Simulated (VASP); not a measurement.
Write the native input for VASP 6.6.1 that does the following.

```
Task                   : single point
Functional             : PBE
Potentials or basis    : VASP PAW PBE potentials, release 64 (La, Al)
Cutoff                 : 520 eV
k mesh                 : 5 × 5 × 5
Occupations            : fermi-dirac, width 0.05 eV
Spin                   : no spin polarisation
Further INCAR settings : ALGO = Normal; EDIFF = 1e-07; NBANDS = 38
```

The structure of LaAl lies in POSCAR:

```
LaAl
1.0
    4.7357204697     -3.8973088609      0.0000000000
    4.7357204697      3.8973088609      0.0000000000
    0.0000000000      0.0000000000      5.7422780900
La Al
4 4
Direct
    0.1575920000      0.4895110000      0.2576720000
    0.8377180000      0.5117520000      0.7432650000
    0.5094560000      0.8441150000      0.2506740000
    0.4911820000      0.1657520000      0.7500440000
    0.0028090000     -0.0025170000     -0.0029860000
    0.0014930000     -0.0061380000      0.5070210000
    0.7052530000      0.2988200000      0.2532410000
    0.3060670000      0.6933290000      0.7534740000
```

The cell comes from a database or a generator and needn't be the stable form of this composition.

The cell isn't the ideal one: atoms moved at random, drawn with an rms of 0.05 Å.

The input as run:

INCAR

```
ALGO = Normal ; EDIFF = 1E-7
ENCUT = 520 ; GGA = PE
ISIF = 2 ; ISMEAR = -1
LASPH = True ; LCHARG = True
LELF = True ; LREAL = False
LVHAR = True ; LWAVE = False
NBANDS = 38 ; NELM = 100
PREC = Accurate ; SIGMA = 0.05
```

KPOINTS

```
k-points
0
Gamma
  5 5 5
```

Potentials or basis: VASP PAW PBE potentials, release 64 (La, Al).

Launch:

```console
$ cat potpaw_PBE.64/La/POTCAR potpaw_PBE.64/Al/POTCAR > POTCAR
$ mpirun -np 1 vasp_std > vasp.out
```

It gave:

* Pressure: 0.2 GPa
* Largest force: 0.344 eV/Å
* Band gap on the k mesh: none (metal or under the smearing width)

It took 11 min on 1 thread of AMD EPYC 7R13 Processor (Zen 3), with other jobs on the host, peak memory 0.57 GiB.
